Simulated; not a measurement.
**LaHg: atoms shaken at random, then relaxed with the cell**

All numbers below come from DFT, r2SCAN, all-electron LAPW, scalar-relativistic.

Command: `dft run input.yaml --threads 1 --pin off --max-ram 2048MiB --backend cpu --events-out ev --progress --plain --runs-dir out` The run took about 220 s on 1 thread of a shared machine.

```yaml
crystal:
  lattice:
    - [3.864, 0.0, 0.0]
    - [0.0, 3.864, 0.0]
    - [0.0, 0.0, 3.864]
  atoms:
    - { symbol: La, position: [0.50328832, 0.50441189, 0.5091171] }
    - { symbol: Hg, position: [-0.00525094, -0.00046406, 0.0025186] }
kpoints:
  mp_grid: { grid: [6, 6, 6] }
scf:
  occupations: { method: fermi_dirac, width: 0.05 }
hamiltonian:
  xc: r2scan
  pseudopotentials: { kind: all_electron, lapw: { basis_error: 0.001 } }
output:
  forces: true
  stress: true
relax:
  f_tol: 0.01
  max_steps: 80
  cell: {}
```

Spin–orbit coupling is left out, though it moves levels of the heavy atoms by tenths of an eV or more.

The geometry is COD entry 1537926, unchecked; take it as a test cell. The listed cell was then made from it by scaling, straining or moving an atom.

Each frame lists the cell vectors (Å), then Cartesian positions (Å) and forces (eV/Å). Free energies count from the first step, -765030.8457 eV.

The walk took 5 evaluations in all; steps that aren't listed are left out.

Step 1: E = 0.0 meV, P = 1.30 GPa

```
cell 3.8640 0.0000 0.0000 0.0000 3.8640 0.0000 0.0000 0.0000 3.8640
La    1.9447    1.9490    1.9672    -0.068  -0.039  -0.052
Hg   -0.0203   -0.0018    0.0097     0.068   0.039   0.052
```

Step 2: E = -6.2 meV, P = -0.50 GPa

```
cell 3.9042 0.0004 0.0006 0.0004 3.9039 0.0003 0.0006 0.0003 3.9040
La    1.9507    1.9612    1.9767    -0.007  -0.004  -0.005
Hg   -0.0058    0.0066    0.0212     0.007   0.004   0.005
```

**Question.** How does the relaxation end?

**Answer.** It converges, with a = 3.892 Å, b = 3.892 Å, c = 3.892 Å, α = 90.00°, β = 90.00°, γ = 90.00° (conventional cell, space group Pm-3m). The last solve (on a basis chosen afresh for the final cell, so its energy is not quite comparable) gives E = -7.1 meV, P = 0.00 GPa:
```
cell 3.8922 0.0000 0.0001 0.0000 3.8921 0.0000 0.0001 0.0000 3.8921
La    1.9424    1.9538    1.9688     0.000   0.000   0.000
Hg   -0.0039    0.0077    0.0226     0.000   0.000   0.000
```
